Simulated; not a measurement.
## AlGaN2 (P-4m2), a vibration from a frozen displacement

All numbers below come from DFT LDA, scalar-relativistic, plane waves, PAW. Settings: plane waves to 420 eV, k-mesh 8×8×6 (Γ-centred), Gaussian smearing 0.05 eV. No spin polarisation. Energies are free energies at this smearing, counted from the undisturbed cell; pressure is positive in compression.

Reference structure (relaxed at this level; it needn't be the usual structure):

```
Al Ga N
1.0
     3.11529    0.00000    0.00000
     0.00000    3.11529    0.00000
     0.00000    0.00000    4.38433
Al Ga N
1 1 2
Cartesian
  1.5576 1.5576 2.1922
  0.0000 0.0000 0.0000
  1.5576 0.0000 3.2446
  0.0000 1.5576 1.1397
```

Atom 1 (Al) is moved by x along the Cartesian unit vector (0.577, 0.577, 0.577); the cell and all other atoms stay fixed. The cell's volume is 42.55 Å³; the moved atoms weigh 26.982 u together and the others 97.737 u. Some rows repeat others by symmetry and weren't run.

| x (Å) | ΔE (meV/cell) | total force on the moved atoms along the move (eV/Å) | pressure (GPa) |
| --- | --- | --- | --- |
| -0.6000 | 4115.92 | 15.6830 | 27.6774 |
| -0.5000 | 2727.88 | 12.1441 | 18.6544 |
| -0.4000 | 1672.84 | 9.0302 | 11.6081 |
| -0.3000 | 907.60 | 6.3416 | 6.3714 |
| -0.2000 | 392.49 | 4.0129 | 2.7760 |
| -0.1000 | 96.46 | 1.9404 | 0.6810 |
| 0.0000 | 0.00 | 0.0000 | -0.0066 |
| 0.1000 | 96.46 | -1.9404 | 0.6810 |
| 0.2000 | 392.49 | -4.0129 | 2.7760 |
| 0.3000 | 907.60 | -6.3416 | 6.3714 |
| 0.4000 | 1672.84 | -9.0302 | 11.6081 |
| 0.5000 | 2727.88 | -12.1441 | 18.6544 |
| 0.6000 | 4115.92 | -15.6830 | 27.6774 |

**Question.** What frequency belongs to this motion?

**Answer.** The force constant is k = −dF/dx = 19.404 eV/Å², from the parabola through x = -0.1000, 0 and 0.1000. In every cell the moved atoms swing against the rest, so the mass is μ = m₁m₂/(m₁ + m₂) = 21.144 u, and ν̃ = 521.5 cm⁻¹ × √(|k|/μ) = 500 cm⁻¹. The pattern needn't be a normal mode: ν̃² is then a weighted mean of the squared nonzero frequencies at the zone centre of this cell, taken without macroscopic field, so it lies between the lowest and the highest of them.

**Question.** How far does the harmonic law reach?

**Answer.** At x = -0.600 Å, kx²/2 = 3492.65 meV against the computed 4115.92 meV (+17.8 %): the well stiffens in this direction at large amplitude.

**Question.** The pressure changes with x². What does that say about the frequency under compression?

**Answer.** With E = k(V)x²/2, k ∝ V^(−2γ) and x scaling with the cell as V^(1/3), P − P0 = −∂E/∂V = (2γ − 2/3) ΔE/V. At x = 0.2000 Å, V(P − P0) = 42.55 × 2.78259 / 160.2 eV = 738.99 meV and ΔE = 392.49 meV, so γ = 1/3 + V(P − P0)/(2ΔE) = 1.27. This is the Grüneisen parameter of the motion under uniform scaling of the cell: shrinking the cell evenly by 1 % in volume raises the frequency by about 1.27 %.

Cost: 7 runs of about 1.1 core-minutes in all, on Intel Xeon Platinum 8488C (Sapphire Rapids) (shared hosts).

The restoring force comes mainly from stretching and compressing the polar-covalent Al–N bonds. Moving Al either way shortens some of them and lengthens others, and at large amplitude the steep short-range repulsion in the shortened bonds outweighs the softening of the stretched ones, hence the hardening. The exact evenness of the well is a property of the chosen direction: a twofold axis perpendicular to the move turns x into −x. A tetrahedral site has no inversion centre, so cubic anharmonicity is allowed along other directions, such as straight towards a nitrogen neighbour.

The value of 500 cm⁻¹ probably mixes stiff Al–N stretching with softer motions of the cation layers against each other, so it shouldn't be assigned to a single Raman or infrared line. The positive Grüneisen parameter fits bonds that stiffen on shortening, but it is weighted towards the stiff modes and so doesn't settle the sign of the low-temperature thermal expansion, where soft shear modes count most.
